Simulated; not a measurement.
**TiCo2: a faulty run and its cure**

Intended: TiCo2, PBEsol, plane waves and PAW. The input:

```yaml
crystal:
  lattice:
    - [0.0, 3.352, 3.352]
    - [3.352, 0.0, 3.352]
    - [3.352, 3.352, 0.0]
  atoms:
    - { symbol: Ti, position: [0.5, 0.5, 0.5] }
    - { symbol: Ti, position: [0.75, 0.75, 0.75] }
    - { symbol: Co, position: [0.125, 0.125, 0.125] }
    - { symbol: Co, position: [0.625, 0.125, 0.125] }
    - { symbol: Co, position: [0.125, 0.125, 0.625] }
    - { symbol: Co, position: [0.125, 0.625, 0.125] }
basis:
  ecutwfc: 420
kpoints:
  mp_grid: { grid: [10, 10, 10] }
hamiltonian:
  xc: pbesol
scf:
  occupations: { method: gaussian, width: 0.1 }
output:
  forces: true
  stress: true
  eigenvalues: true
```

Command:

```bash
dft run input.yaml --threads 1 --pin off --max-ram 2560MiB --backend cpu --events-out ev --progress --plain --runs-dir out
```

The program printed (HF is the Harris–Foulkes energy, dr2 the density residual in eV):

```text
Pseudopotential: Ti, paw, valence charge 12, recommended cutoff 420 eV (normal)
Pseudopotential: Co, paw, valence charge 17, recommended cutoff 420 eV (normal)
Crystal: 6 atoms, lattice volume = 75.326 Å³
Basis set: ecut = 420 eV, 1459 PW (Γ), exchange–correlation on 64×64×64 points (8 copies of the dense FFT grid, shifted against one another)
Bands: 56, of which v1, the nominal top of the filled ones, is band 46 counted from 1 (45 counted from 0)
Symmetry: 48 space group operations
Space group: Fd-3m (ITA 227), of the structure as read, at distance tolerance 4.2e-5 Å
k-points: 47 of 1000
PAW frozen core: Ti, regenerated for the run's functional, and the local potential with it (the file was generated under x = pbe(κ = 0.804, μ = 0.2195), c = pbe(β = 0.0667))
PAW frozen core: Co, regenerated for the run's functional, and the local potential with it (the file was generated under x = pbe(κ = 0.804, μ = 0.2195), c = pbe(β = 0.0667))
Initial density: superposition of atomic densities, corrected by the library's trained network
SCF iter   1: HF=-25321.693762 eV  Δρ=2.65e-2  dr2=3.42e-1
SCF iter   2: HF=-25321.663460 eV  Δρ=4.97e-3  dr2=1.50e-2
SCF iter   3: HF=-25321.662304 eV  Δρ=1.87e-3  dr2=2.45e-3
SCF iter   4: HF=-25321.662072 eV  Δρ=3.29e-4  dr2=3.87e-5
SCF iter   5: HF=-25321.662092 eV  Δρ=9.89e-5  dr2=3.93e-6
SCF iter   6: HF=-25321.662091 eV  Δρ=5.56e-5  dr2=1.46e-6
SCF iter   7: HF=-25321.662091 eV  Δρ=1.82e-5  dr2=1.45e-7
SCF iter   8: F=-25321.662091 eV  HF=-25321.662091 eV  Δρ=3.91e-6  dr2=1.51e-8
SCF 1 converged in 8 iterations: F = -25321.662091 eV  dr2 = 1.51e-8
SCF converged after 8 iterations
Free energy (F): -25321.662091 eV
E sigma→0 (E₀):  -25321.639346 eV
Entropy (-TS):   -0.045490 eV (-7.582 meV/atom)
Fermi energy:    16.845353 eV
--- Forces (eV/Å), atoms counted from 1 ---
  atom   1  Ti     0.00000000    -0.00000000    -0.00000000
  atom   2  Ti     0.00000000     0.00000000     0.00000000
  atom   3  Co     0.00000000    -0.00000000    -0.00000000
  atom   4  Co     0.00000000     0.00000000     0.00000000
  atom   5  Co     0.00000000    -0.00000000    -0.00000000
  atom   6  Co     0.00000000    -0.00000000     0.00000000
--- Stress (GPa, compression-positive) ---
      -13.598815      -0.000000       0.000000
       -0.000000     -13.598815      -0.000000
       -0.000000       0.000000     -13.598815
  P = ⅓ Tr σ = -13.5988 GPa (-135.988 kbar)
```

Question: The run finished without an error. What is wrong all the same?

Answer: The fault is no spin polarisation on a magnet. Without spin the run can't find the magnetic state. The cure is spin polarisation with moments.

Mended input, as a difference:

```diff
 crystal:
   atoms:
-    - { symbol: Ti, position: [0.5, 0.5, 0.5] }
-    - { symbol: Ti, position: [0.75, 0.75, 0.75] }
-    - { symbol: Co, position: [0.125, 0.125, 0.125] }
-    - { symbol: Co, position: [0.625, 0.125, 0.125] }
-    - { symbol: Co, position: [0.125, 0.125, 0.625] }
-    - { symbol: Co, position: [0.125, 0.625, 0.125] }
+    - { symbol: Ti, position: [0.5, 0.5, 0.5], spin: -0.33 }
+    - { symbol: Ti, position: [0.75, 0.75, 0.75], spin: -0.33 }
+    - { symbol: Co, position: [0.125, 0.125, 0.125], spin: 0.85 }
+    - { symbol: Co, position: [0.625, 0.125, 0.125], spin: 0.85 }
+    - { symbol: Co, position: [0.125, 0.125, 0.625], spin: 0.85 }
+    - { symbol: Co, position: [0.125, 0.625, 0.125], spin: 0.85 }
+magnetization:
+  spin_polarized: true
```

Result of the mended run: a pressure of -11.67 GPa, no gap, site moments (μB) Ti -0.28 (×2), Co +0.74 (×4). The faulty run's energy lay 2.85 meV per atom higher.

The mended run took 23 s on 1 thread of Intel(R) Xeon(R) 6975P-C (Granite Rapids), with other jobs on the host, peak memory 0.67 GiB.